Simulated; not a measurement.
A relaxation computed with an electronic-structure code, from input to last step.

```yaml
crystal:
  lattice:
    - [-2.1092601567, 2.1092601567, 5.6797380752]
    - [2.1092601567, -2.1092601567, 5.6797380752]
    - [2.1092601567, 2.1092601567, -5.6797380752]
  atoms:
    - { symbol: Sr, position: [0.0, 0.0, 0.0] }
    - { symbol: Ni, position: [0.75, 0.25, 0.5] }
    - { symbol: Ni, position: [0.25, 0.75, 0.5] }
    - { symbol: As, position: [0.6471078525, 0.6471078525, 0.0] }
    - { symbol: As, position: [0.3528921475, 0.3528921475, 0.0] }
basis:
  ecutwfc: 420
kpoints:
  mp_grid: { grid: [12, 12, 12] }
hamiltonian:
  xc: pbe
scf:
  occupations: { method: gaussian, width: 0.1 }
output:
  forces: true
  stress: true
  eigenvalues: true
relax:
  adjacent_minimum: "off"
  f_tol: 0.01
  max_steps: 30
  cell: { stress_tol: 0.1, fix: [volume] }
```

```bash
dft run input.yaml --threads 2 --pin off --max-ram 5120MiB --backend cpu --events-out ev --progress --plain --runs-dir out
```

Method: DFT PBE, scalar-relativistic, plane waves, PAW.

The volume is held at 1.1 times that of the relaxed cell.

Of 5 frames 4 are shown, positions in Å and forces in eV/Å; the SCF threshold varies from step to step. Steps run on the plane waves of an earlier cell, with a Pulay correction in the pressure. The basis is chosen afresh for the last frame, the zero of the energies, and at times for earlier ones too; energy and pressure step there, also at an unchanged geometry.

```xyz
5
Lattice="-2.1093 2.1093 5.6797 2.1093 -2.1093 5.6797 2.1093 2.1093 -5.6797" Properties=species:S:1:pos:R:3:forces:R:3 pbc="T T T" step=1 free_energy_over_end_meV_per_atom=2.24 pressure_GPa=-5.44
Sr    0.0000    0.0000    0.0000    0.0000    0.0000    0.0000
Ni    0.0000    2.1093    2.8399    0.0000    0.0000    0.0000
Ni    2.1093    0.0000    2.8399    0.0000    0.0000    0.0000
As    0.0000    0.0000    7.3508    0.0000    0.0000    0.2456
As    0.0000    0.0000    4.0087    0.0000    0.0000   -0.2456
5
Lattice="-2.1041 2.1041 5.7075 2.1041 -2.1041 5.7075 2.1041 2.1041 -5.7075" Properties=species:S:1:pos:R:3:forces:R:3 pbc="T T T" step=2 free_energy_over_end_meV_per_atom=0.45 pressure_GPa=-4.93
Sr    0.0000    0.0000    0.0000    0.0000    0.0000    0.0000
Ni    0.0000    2.1041    2.8538    0.0000    0.0000    0.0000
Ni    2.1041    0.0000    2.8538    0.0000    0.0000    0.0000
As    0.0000    0.0000    7.4077    0.0000    0.0000    0.0953
As    0.0000    0.0000    4.0073    0.0000    0.0000   -0.0953
5
Lattice="-2.0978 2.0978 5.7417 2.0978 -2.0978 5.7417 2.0978 2.0978 -5.7417" Properties=species:S:1:pos:R:3:forces:R:3 pbc="T T T" step=3 free_energy_over_end_meV_per_atom=0.02 pressure_GPa=-4.49
Sr    0.0000    0.0000    0.0000    0.0000    0.0000    0.0000
Ni    0.0000    2.0978    2.8709    0.0000    0.0000    0.0000
Ni    2.0978    0.0000    2.8709    0.0000    0.0000    0.0000
As    0.0000    0.0000    7.4673    0.0000    0.0000   -0.0226
As    0.0000    0.0000    4.0161    0.0000    0.0000    0.0226
5
Lattice="-2.0971 2.0971 5.7457 2.0971 -2.0971 5.7457 2.0971 2.0971 -5.7457" Properties=species:S:1:pos:R:3:forces:R:3 pbc="T T T" step=5 free_energy_over_end_meV_per_atom=0.00 pressure_GPa=-4.52
Sr    0.0000    0.0000    0.0000    0.0000    0.0000    0.0000
Ni    0.0000    2.0971    2.8728    0.0000    0.0000    0.0000
Ni    2.0971    0.0000    2.8728    0.0000    0.0000    0.0000
As    0.0000    0.0000    7.4706    0.0000    0.0000   -0.0096
As    0.0000    0.0000    4.0207    0.0000    0.0000    0.0096
```

The run took 2.1 min on 2 threads of Arm Neoverse V1, with other jobs on the host, peak memory 0.79 GiB.

Spin polarisation was left out, and a magnetic state may lie lower.